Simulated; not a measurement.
**CuO (Tenorite) under changes of volume**

One of the cells (10.135 Å³/atom); the others are scaled copies at fixed shape and fractional positions:

```xyz
4
Lattice="2.3418 -1.7113 0.0000 2.3418 1.7113 0.0000 -0.8500 0.0000 5.0579" Properties=species:S:1:pos:R:3 pbc="T T T"
Cu    0.7459   -0.8557    2.5289
Cu    1.1709    0.8557    0.0000
O     1.7043    0.2793    3.7934
O     2.1293   -0.2793    1.2645
```

```yaml
Program: an electronic-structure code
Functional: BLYP
Dispersion: D3(BJ)
Potentials_or_basis: built-in PAW
Cutoff: "420 eV (not typed: the program's choice for these potentials)"
k_mesh: 10 × 10 × 5
Occupations: fermi-dirac, width 0.05 eV
Spin: no spin polarisation
```

```tsv
volume (Å³/atom)	energy over the lowest point (meV/atom)	pressure (GPa)	largest force (eV/Å)
9.527	35.05	15.7	0.015
9.730	18.28	10.9	0.093
9.932	?	?	?
10.135	1.35	2.8	0.231
10.338	0.00	-0.6	0.291
10.540	2.76	-3.7	0.346
10.743	9.17	-6.4	0.396
```

Task: What does the run at 9.932 Å³/atom give?

Result: Energy over the lowest point 7.26 meV/atom; pressure 6.6 GPa; largest force 0.165 eV/Å.

Worked out: A Birch-Murnaghan fit of order 3 (a polynomial in V^(-2/3)) to the other rows has its minimum at 10.30 Å³/atom with B0 = V·E''(V) = 168 GPa and B' = 4.6 at fixed shape and positions, which overstates the stiffness. It gives 7.28 meV/atom at 9.932 Å³/atom, against the run's 7.26, and -dE/dV = 6.6 GPa, against 6.6.

Energies are extrapolated to zero smearing.

Caveats: the run has no spin polarisation; pairwise dispersion overbinds metals, which lowers pressure and volume; the PAW data sets come from PBE, with cores solved anew for the run's functional, which leaves a small shift of forces and pressure.

Timing: 7 timed runs behind this (BLYP+D3(BJ) single point; inputs of 4 atoms) took 5 to 7.1 s of wall time each (median 7 s), on 2 threads of Arm Neoverse V1. Launch command: `dft run input.yaml --threads 2 --pin off --max-ram 5120MiB --backend cpu --events-out ev --progress --plain --runs-dir out`. The hosts were shared, and the program was a development build.
